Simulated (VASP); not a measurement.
# TmN (Fm-3m) in VASP: notebook, part 2 of 2

VASP 6.6.1. The steps go on from the part before.

## Step 3: Single point, PBEsol, collinear spin, ferromagnetic start

INCAR reads:

```
PREC     = Accurate       # precision mode
ENCUT    = 650            # plane-wave cutoff, eV
EDIFF    = 1E-6           # SCF threshold, eV
ISMEAR   = 0              # smearing method
SIGMA    = 0.05           # smearing width, eV
LREAL    = False          # projectors in reciprocal space
LASPH    = True           # aspherical terms in the spheres
NELM     = 100            # most SCF steps
ALGO     = Normal         # electronic algorithm
ISIF     = 2              # what is computed and relaxed
LWAVE    = False          # write WAVECAR
LCHARG   = False          # write CHGCAR
ISPIN    = 2              # spin polarisation
MAGMOM   = 2 0            # initial moments
LORBIT   = 11             # projections on sites
LMAXMIX  = 6              # l up to which the mixer works
GGA      = PS             # functional
ADDGRID  = False
```

KPOINTS reads:

```
Automatic mesh
0
Gamma
  5 5 5
```

POSCAR reads:

```
TmN
1.0
    0.0000000000      2.4045000000      2.4045000000
    2.4045000000      0.0000000000      2.4045000000
    2.4045000000      2.4045000000      0.0000000000
Tm N
1 1
Direct
    0.0000000000      0.0000000000      0.0000000000
    0.5000000000      0.5000000000      0.5000000000
```

Potentials or basis: VASP PAW PBE potentials, release 64 (Tm, N).

Run with:

```console
$ cat potpaw_PBE.64/Tm/POTCAR potpaw_PBE.64/N/POTCAR > POTCAR
$ mpirun -np 1 vasp_std > vasp.out
```

Run time: 52 s. Hardware: 1 thread of AMD EPYC 9R45 (Zen 5), shared host; peak memory 0.17 GiB.

These settings aren't checked as converged: the numbers below hold their error.

Results:

| Quantity | Value |
| --- | --- |
| Free energy | -15.9239 eV |
| Pressure | -5.4 GPa |
| Band gap on the k mesh | none (metal or under the smearing width) |
| Net moment | 1.82 μB per cell |
| Site moments | Tm +1.67; N +0.11 μB |
| Valence electrons inside the program's atomic spheres | Tm 21.09; N 3.61 |

Caveat: the k mesh is coarse (spacing up to 0.45 Å⁻¹), so the values aren't converged; the magnetic or orbital state may not be the lowest; the PAW data sets were made with another functional, which shifts forces and pressure a little; spin-orbit coupling is left out, which moves the levels of the heavy elements; without U or exact exchange the f levels are misplaced, which can close gaps and shift moments and volumes.

## Step 4: Single point, PBEsol, collinear spin, ferromagnetic start

INCAR is that of step 3.

KPOINTS is that of step 3.

POSCAR reads:

```
TmN
1.0
    0.0000000000      2.4045000000      2.4045000000
    2.4045000000      0.0000000000      2.4045000000
    2.4045000000      2.4045000000      0.0000000000
Tm N
1 1
Direct
   -0.0003140000     -0.0046810000      0.0281240000
    0.5117430000      0.4704170000      0.5363240000
```

Run with:

```console
$ cat potpaw_PBE.64/Tm/POTCAR potpaw_PBE.64/N/POTCAR > POTCAR
$ mpirun -np 1 vasp_std > vasp.out
```

It took 4.6 min on 1 thread of AMD EPYC 9R45 (Zen 5), shared host; peak memory 0.22 GiB.

The run converged, but some of its settings lie outside the range that counts as converged, so its numbers aren't taken as properties of the crystal.

What came out:

- Free energy: -15.9177 eV
- Pressure: -5.3 GPa
- Largest force: 0.185 eV/Å
- Band gap on the k mesh: none (metal or under the smearing width)
- Net moment: 1.86 μB per cell
- Site moments: Tm +1.69; N +0.12 μB
- Valence electrons inside the program's atomic spheres: Tm 21.09; N 3.61

Caveat: the k mesh is coarse (spacing up to 0.45 Å⁻¹), so the values aren't converged; the magnetic or orbital state may not be the lowest; the PAW data sets were made with another functional, which shifts forces and pressure a little; spin-orbit coupling is left out, which moves the levels of the heavy elements; without U or exact exchange the f levels are misplaced, which can close gaps and shift moments and volumes.

## Step 5: Single point, PBEsol, collinear spin, ferromagnetic start

INCAR, as its differences from that of step 4:

```diff
@@ -1,3 +1,3 @@
 PREC     = Accurate       # precision mode
-ENCUT    = 650            # plane-wave cutoff, eV
+ENCUT    = 460            # plane-wave cutoff, eV
 EDIFF    = 1E-6           # SCF threshold, eV
```

KPOINTS reads:

```
Automatic mesh
0
Gamma
  6 6 6
```

POSCAR reads:

```
TmN
1.0
    0.0000000000      2.4045000000      2.4045000000
    2.4045000000      0.0000000000      2.4045000000
    2.4045000000      2.4045000000      0.0000000000
Tm N
1 1
Direct
    0.0000000000      0.0000000000      0.0000000000
    0.5000000000      0.5000000000      0.5000000000
```

Potentials or basis: VASP PAW PBE potentials, release 64 (Tm, N).

Run with:

```console
$ cat potpaw_PBE.64/Tm/POTCAR potpaw_PBE.64/N/POTCAR > POTCAR
$ mpirun -np 1 vasp_std > vasp.out
```

OUTCAR:

```text
PREC = Accurate
   ENCUT = 460
   EDIFF = 1E-6
   ISMEAR = 0
   LREAL = False
   LASPH = True
   NELM = 100
   ISIF = 2
   ISPIN = 2
   LORBIT = 11
   GGA = PS

 Found     16 irreducible k-points:

 Following reciprocal coordinates:
            Coordinates               Weight
  0.000000  0.000000  0.000000      1.000000
  0.166667  0.000000  0.000000      8.000000
  0.333333  0.000000  0.000000      8.000000
  0.500000  0.000000  0.000000      4.000000
[... 356 lines left out ...]
  external PRESSURE =     -57.1811704 kB  Pullay stress =       0.0000000 kB

 VOLUME and BASIS-vectors are now :
 -----------------------------------------------------------------------------
  energy-cutoff  :      460.00
  volume of cell :       27.80
      direct lattice vectors                 reciprocal lattice vectors
     0.000000000  2.404500000  2.404500000    -0.207943439  0.207943439  0.207943439
     2.404500000  0.000000000  2.404500000     0.207943439 -0.207943439  0.207943439
     2.404500000  2.404500000  0.000000000     0.207943439  0.207943439 -0.207943439

 POSITION                                       TOTAL-FORCE (eV/Angst)
 -----------------------------------------------------------------------------------
      0.00000      0.00000      0.00000         0.000000      0.000000      0.000000
      2.40450      2.40450      2.40450        -0.000000     -0.000000     -0.000000
 -----------------------------------------------------------------------------------
    total drift:                                0.000000     -0.000000     -0.000000

  FREE ENERGIE OF THE ION-ELECTRON SYSTEM (eV)
  ---------------------------------------------------
  free  energy   TOTEN  =       -15.9214732893 eV

  energy  without entropy=      -15.9132152449  energy(sigma->0) =      -15.91734427

 total charge

# of ion       s       p       d       f       tot
--------------------------------------------------
    1        2.141   6.075   0.633  12.237  21.087
    2        1.250   2.370   0.000   0.000   3.620
--------------------------------------------------
tot          3.391   8.445   0.633  12.237  24.706

 magnetization (x)

# of ion       s       p       d       f       tot
--------------------------------------------------
    1        0.002  -0.009   0.016   1.666   1.675
    2        0.004   0.096   0.000   0.000   0.100
--------------------------------------------------
tot          0.006   0.087   0.016   1.666   1.775
```

OSZICAR:

```text
N       E                     dE             d eps       ncg     rms          rms(c)
DAV:   1     0.147863189064E+03    0.14786E+03   -0.10066E+04  1599   0.865E+03
DAV:   2     0.561753549657E+01   -0.14225E+03   -0.13446E+03  1574   0.630E+02
[... 30 lines left out ...]
DAV:  33    -0.159214525159E+02   -0.41681E-05   -0.73828E-05  2368   0.360E-01    0.456E-01
DAV:  34    -0.159214664672E+02   -0.13951E-04   -0.38766E-05  2238   0.145E-01    0.451E-01
DAV:  35    -0.159214715014E+02   -0.50343E-05   -0.12422E-05  1748   0.422E-02    0.410E-01
DAV:  36    -0.159214785696E+02   -0.70682E-05   -0.80478E-06  1381   0.562E-02    0.353E-01
DAV:  37    -0.159214757230E+02    0.28466E-05   -0.16297E-05  1649   0.183E-01    0.184E-01
DAV:  38    -0.159214731276E+02    0.25954E-05   -0.54259E-06  1229   0.160E-01    0.117E-01
DAV:  39    -0.159214732893E+02   -0.16174E-06   -0.10756E-06   889   0.455E-02
   1 F= -.15921473E+02 E0= -.15917344E+02  d E =-.825804E-02  mag=     1.8224
```

stdout:

```text
POSCAR found type information on POSCAR TmN
 POSCAR found :  2 types and       2 ions
 scaLAPACK will be used
 -----------------------------------------------------------------------------
|                                                                             |
|                                                                             |
|     You enforced a specific xc type in the INCAR file but a different       |
|     I HOPE YOU KNOW WHAT YOU ARE DOING!                                     |
|                                                                             |
 -----------------------------------------------------------------------------

 LDA part: xc-table for (Slater+PW92), standard interpolation
 POSCAR, INCAR and KPOINTS ok, starting setup
 FFT: planning ... GRIDC
 FFT: planning ... GRID_SOFT
 FFT: planning ... GRID
 WAVECAR not read
 entering main loop
```

It took 36 s on 1 thread of AMD EPYC 9R45 (Zen 5), shared host; peak memory 0.13 GiB.

These settings aren't checked as converged: the numbers below hold their error.

What came out:

```
Free energy                                           : -15.9215 eV
Pressure                                              : -5.7 GPa
Band gap on the k mesh                                : none (metal or under the smearing width)
Net moment                                            : 1.82 μB per cell
Site moments                                          : Tm +1.68; N +0.10 μB
Valence electrons inside the program's atomic spheres : Tm 21.09; N 3.62
```

Caveat: the k mesh is coarse (spacing up to 0.38 Å⁻¹), so the values aren't converged; the cutoff is under 1.25 times the usual one of these potentials, so pressure, stress and relaxed cells hold a basis-set (Pulay) error; the magnetic or orbital state may not be the lowest; the PAW data sets were made with another functional, which shifts forces and pressure a little; spin-orbit coupling is left out, which moves the levels of the heavy elements; without U or exact exchange the f levels are misplaced, which can close gaps and shift moments and volumes.

## Step 6: Single point, PBEsol, collinear spin, ferromagnetic start

INCAR is that of step 5.

KPOINTS is that of step 5.

POSCAR reads:

```
TmN
1.0
    0.0000000000      2.4045000000      2.4045000000
    2.4045000000      0.0000000000      2.4045000000
    2.4045000000      2.4045000000      0.0000000000
Tm N
1 1
Direct
   -0.0003140000     -0.0046810000      0.0281240000
    0.5117430000      0.4704170000      0.5363240000
```

Potentials or basis: VASP PAW PBE potentials, release 64 (Tm, N).

Run with:

```console
$ cat potpaw_PBE.64/Tm/POTCAR potpaw_PBE.64/N/POTCAR > POTCAR
$ mpirun -np 1 vasp_std > vasp.out
```

Run time: 5.3 min. Hardware: 1 thread of AMD EPYC 9R45 (Zen 5), shared host; peak memory 0.2 GiB.

These settings aren't checked as converged: the numbers below hold their error.

Results:

- Free energy: -15.9142 eV
- Pressure: -6.0 GPa
- Largest force: 0.215 eV/Å
- Band gap on the k mesh: none (metal or under the smearing width)
- Net moment: 1.84 μB per cell
- Site moments: Tm +1.69; N +0.10 μB
- Valence electrons inside the program's atomic spheres: Tm 21.09; N 3.62

Caveat: the k mesh is coarse (spacing up to 0.38 Å⁻¹), so the values aren't converged; the cutoff is under 1.25 times the usual one of these potentials, so pressure, stress and relaxed cells hold a basis-set (Pulay) error; the magnetic or orbital state may not be the lowest; the PAW data sets were made with another functional, which shifts forces and pressure a little; spin-orbit coupling is left out, which moves the levels of the heavy elements; without U or exact exchange the f levels are misplaced, which can close gaps and shift moments and volumes.
